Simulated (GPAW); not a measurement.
Set up this calculation in GPAW 26.7.0, as an ASE script.

```yaml
Task: relaxation of cell and atoms
Functional: RPBE
Dispersion: D4
Potentials_or_basis: the program's PAW data sets (release 1.2.1) made for this functional
Cutoff: 600 eV
Basis: pw
k_mesh: 9 × 9 × 5
Occupations: fermi-dirac, width 0.05 eV
Spin: no spin polarisation
Maxiter: 150
Optimizer: BFGS
Fmax: 0.02 eV/Å
Max_steps: 100
Convergence: density=1e-05 forces=0.0001
```

Crystal: PtS2.

```
CELL_PARAMETERS angstrom
3.54320 0.00000 0.00000
-1.77160 3.06850 0.00000
0.00000 0.00000 5.03880
ATOMIC_POSITIONS crystal
Pt 0.00000 0.00000 0.00000
S 0.66667 0.33333 0.77300
S 0.33333 0.66667 0.22700
```

The input as run:

run.py

```python
from ase import Atoms
from ase.calculators.mixing import SumCalculator
from ase.filters import FrechetCellFilter
from ase.io import write
from ase.optimize import BFGS
from dftd4.ase import DFTD4
from gpaw import GPAW, PW

atoms = Atoms(['Pt', 'S', 'S'],
              cell=[[3.5432, 0.0, 0.0],
                    [-1.7716, 3.0685012107, 0.0],
                    [0.0, 0.0, 5.0388]],
              scaled_positions=[[0.0, 0.0, 0.0],
                                [0.6666666667, 0.3333333333, 0.773],
                                [0.3333333333, 0.6666666667, 0.227]],
              pbc=True)

calc = GPAW(mode=PW(600),
            xc='RPBE',
            kpts={'size': (9, 9, 5), 'gamma': True},
            occupations={'name': 'fermi-dirac', 'width': 0.05},
            nbands=26,
            convergence={'density': 1e-05, 'forces': 0.0001},
            maxiter=150,
            txt='gpaw.txt')
atoms.calc = SumCalculator([calc, DFTD4(method='rpbe')])
opt = BFGS(FrechetCellFilter(atoms), trajectory='relax.traj', logfile='-')
done = opt.run(fmax=0.02, steps=100)
calc.write('gs.gpw')
write('result.traj', atoms)
print('Converged:', done)
print('Cell:', atoms.cell.cellpar().round(4))
print('Volume:', round(atoms.get_volume(), 4))
print(atoms.get_scaled_positions().round(5))
```

Potentials or basis: the program's PAW data sets (release 1.2.1) made for this functional, pw.

Command:

```console
$ OMP_NUM_THREADS=1 python run.py
```

It gave:

The relaxed volume is 16.36 Å³/atom, the relaxed cell is a = 3.578 Å, b = 3.578 Å, c = 4.425 Å, α = 90.00°, β = 90.00°, γ = 120.00° and the space group after relaxing (to 0.05 Å) is P-3m1 (No. 164). The energy gained by relaxing is 82.3 meV/atom. The ionic steps are 15. The pressure after relaxing is -0.1 GPa and the band gap on the k mesh is none (metal or under the smearing width). The dispersion energy per atom is -1.020 eV.

Caveat: the real-space grid changes only in steps as the cell moves; the volume moved by -10 % from the deposited cell, more than functionals usually miss; pairwise dispersion overbinds metals, which lowers pressure and volume.

It took 19 min on 1 thread of Arm Neoverse V2, with other jobs on the host, peak memory 0.48 GiB.
